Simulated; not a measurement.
Runs of the program on NiO. Symmetry: Fm-3m, No. 225, cubic system. Conventional cell: a = 4.172 Å, b = 4.172 Å, c = 4.172 Å, α = 90.00°, β = 90.00°, γ = 90.00°. Ni (site symmetry m-3m) is surrounded by 6 O at 2.09 Å. Around O (site symmetry m-3m) lie 6 Ni at 2.09 Å.

```csv
task,level,potentials or basis,U,cell,k mesh,cutoff (eV),points for each segment of the path,hubbard projectors,double counting,atoms under strain,gap on the mesh (eV),pressure (GPa),moment (μB),relaxed volume (Å³/atom)
relaxation of cell and atoms,exchange-only PBE,built-in PAW,-,relaxed,11 × 11 × 11,420,-,-,-,-,-,0.0,1.99,10.85
band structure,r2SCAN+U,built-in PAW,Ni d U = 6 eV,as given,11 × 11 × 11,500,14,ortho-atomic (the default),fll (the default),-,2.96,(a),2.00,-
relaxation of cell and atoms,r2SCAN+rVV10,built-in PAW,-,relaxed,11 × 11 × 11,500,-,-,-,-,0.83,0.0,2.00,9.10
elastic constants,PBEsol,built-in PAW,-,as given,9 × 9 × 9,420,-,-,-,relaxed,none,(b),1.32,-
band structure,BPBE,built-in PAW,-,as given,11 × 11 × 11,420,14,-,-,-,none,5.4,1.75,-
```

Alike in all rows: spin collinear, ferromagnetic start; smearing fermi-dirac 0.05 eV.

Question: Estimate the missing entries.

Answer: (a) 8.1; (b) -8.1.

Caveats: a cell with one magnetic atom can't hold antiferromagnetic order, which such compounds often take; the PAW data sets come from PBE, with cores solved anew for the run's functional, which leaves a small shift of forces and pressure; the plane-wave basis is chosen anew once the cell has moved, so the energies of steps on either side of that aren't comparable (some runs); the magnetic or orbital state may not be the lowest (some runs); semilocal functionals often make such compounds metallic where correlation or magnetic order opens a gap, which also shifts bond lengths (some runs); the volume moved by over 15 % (some runs); the volume moved by +20 % from the deposited cell, more than functionals usually miss (some runs).

A k mesh can miss the band edges.

A gap of «none» marks a metal or a gap under the smearing width.

Runs at the PBE level aren't shown here.

Cost: 5 timed runs behind this (inputs of 2 atoms) took 4.6 to 23 s of wall time each (median 15 s), on 2 threads of Arm Neoverse V1 or Arm Neoverse V2. For example: BPBE band structure, 4.6 s; PBEsol elastic-constant run, 15 s; r2SCAN+U band structure, 23 s. Launch command: `dft run input.yaml --threads 2 --pin off --max-ram 5120MiB --backend cpu --events-out ev --progress --plain --runs-dir out`. This isn't a like-for-like benchmark. The hosts were shared, and the program was a development build.
